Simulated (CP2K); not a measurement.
The system is Te2W.

```
W Te
1.0
     3.49600    0.00000    0.00000
     0.00000    6.28200    0.00000
     0.00000    0.00000   14.07000
W Te
4 8
Cartesian
  0.0000 5.6569 7.0350
  1.7480 0.6251 0.0000
  1.7480 3.4011 7.2446
  0.0000 2.8809 0.2096
  1.7480 5.0269 5.0652
  0.0000 1.2551 12.1002
  0.0000 5.3504 1.5575
  1.7480 0.9316 8.5925
  1.7480 2.2358 2.1823
  0.0000 4.0462 9.2173
  0.0000 1.8475 5.6772
  1.7480 4.4345 12.7122
```

Base run:

- Program: CP2K 2026.2
- Functional: PBE
- Dispersion: D4
- Potentials or basis: POTENTIAL_UZH W GTH-PBE-q14, Te GTH-PBE-q6; DZVP-MOLOPT-PBE-GTH basis
- Density cutoff: 6123 eV
- k mesh: 6 × 4 × 2
- Occupations: fermi-dirac, width 0.05 eV
- Spin: no spin polarisation

Its results: band gap on the k mesh 0.01 eV, indirect (least direct gap 0.08 eV); pressure 1.0 GPa; largest force 0.334 eV/Å.

**Question.** The run is repeated on the same cell with these changes: dispersion from D4 to D3. What comes out?

**Answer.** Band gap on the k mesh 0.01 eV, indirect (least direct gap 0.08 eV); pressure 2.1 GPa; largest force 0.326 eV/Å.

Caveats: spin-orbit coupling is left out, which moves the levels of the heavy elements; the basis of atomic orbitals isn't converged, which shifts pressures, moduli and gaps.

A k mesh can miss the band edges.

Wall-clock times with 12 atoms in the input: PBE+D3 single point, 85 s; PBE+D4 single point, 86 s. They ran on one thread of Arm Neoverse V2. Launch command: `OMP_NUM_THREADS=1 cp2k.psmp -i te2w_scf.inp -o te2w_scf.out`. Each time covers all that its run computed. The hosts were shared with other jobs.
